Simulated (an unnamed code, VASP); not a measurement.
# HgS: VASP beside the unnamed code

Contents of INCAR:

```
SYSTEM = HgS
  PREC = Accurate
  ENCUT = 600
  EDIFF = 1E-7
  ISMEAR = -1
  SIGMA = 0.05
  LREAL = .False.
  LASPH = .True.
  NELM = 100
  ALGO = Normal
  ISIF = 3
  LWAVE = .False.
  LCHARG = .False.
  GGA = PE
  IBRION = 2
  NSW = 60
  EDIFFG = -0.005
```

File KPOINTS:

```
regular mesh
0
Gamma
  8 8 8
  0 0 0
```

Contents of POSCAR:

```
HgS
1.0
    0.0000000000      2.9258500000      2.9258500000
    2.9258500000      0.0000000000      2.9258500000
    2.9258500000      2.9258500000      0.0000000000
Hg S
1 1
Direct
    0.0000000000      0.0000000000      0.0000000000
    0.7500000000      0.7500000000      0.7500000000
```

The input input.yaml:

```yaml
crystal:
  lattice:
    - [0.0, 2.92585, 2.92585]
    - [2.92585, 0.0, 2.92585]
    - [2.92585, 2.92585, 0.0]
  atoms:
    - { symbol: Hg, position: [0.0, 0.0, 0.0] }
    - { symbol: S, position: [0.75, 0.75, 0.75] }
hamiltonian:
  xc: pbe
  pseudopotentials: { kind: paw }
kpoints:
  mp_grid: { grid: [8, 8, 8] }
scf:
  occupations: { method: fermi_dirac, width: 0.05 }
output:
  forces: true
  stress: true
relax:
  f_tol: 0.01
  max_steps: 40
  cell: { stress_tol: 0.05 }
```

Measurements of this composition are mostly on another form, of space group No. 152.

Alike in both runs: task relaxation of cell and atoms; functional PBE; k mesh 8 × 8 × 8; occupations fermi-dirac, width 0.05 eV; no spin polarisation.

```csv
,VASP,unnamed code
version,VASP 6.6.1,unnamed code
potentials or method,"VASP PAW PBE potentials, release 64 (Hg, S)",unnamed-code PAW
plane-wave cutoff (eV),600,420
valence electrons in the cell,18,26
```

|  | VASP | unnamed code | unnamed code less VASP |
| --- | --- | --- | --- |
| relaxed volume (Å³/atom) | 27.02 | 26.89 | -0.127 |
| relaxed cell length with the largest relative difference (Å) | 4.243 | 4.237 | -0.0066 |
| energy change over the relaxation (meV/atom) | -26 | -23 | +3.6 |

The two sets of potentials don't hold the same shells in valence.

Caveats: the plane-wave basis is chosen anew once the cell has moved, so the energies of steps on either side of that aren't comparable (unnamed code). The runs have no spin-orbit coupling, so splittings on Hg are missing. Zero-point motion and thermal expansion aren't in these numbers. PBE usually gives volumes a little too large and moduli too small.

Run times:

|  | VASP | unnamed code |
| --- | --- | --- |
| wall time | not given | 4.1 s |
| run on | 1 core | 2 threads |
| processor | AMD EPYC 7R43 (Zen 3) | Arm Neoverse V1 |
| launch command | `mpirun -np 1 vasp_std > vasp.out` | `dft run input.yaml --threads 2 --pin off --max-ram 5632MiB --backend cpu --events-out ev --progress --plain --runs-dir out` |

Each run was timed once on a shared host, so it is rough. The unnamed code's time covers its whole relaxation, of 4 steps. The unnamed code was a development build. These times show the scale of the cost.
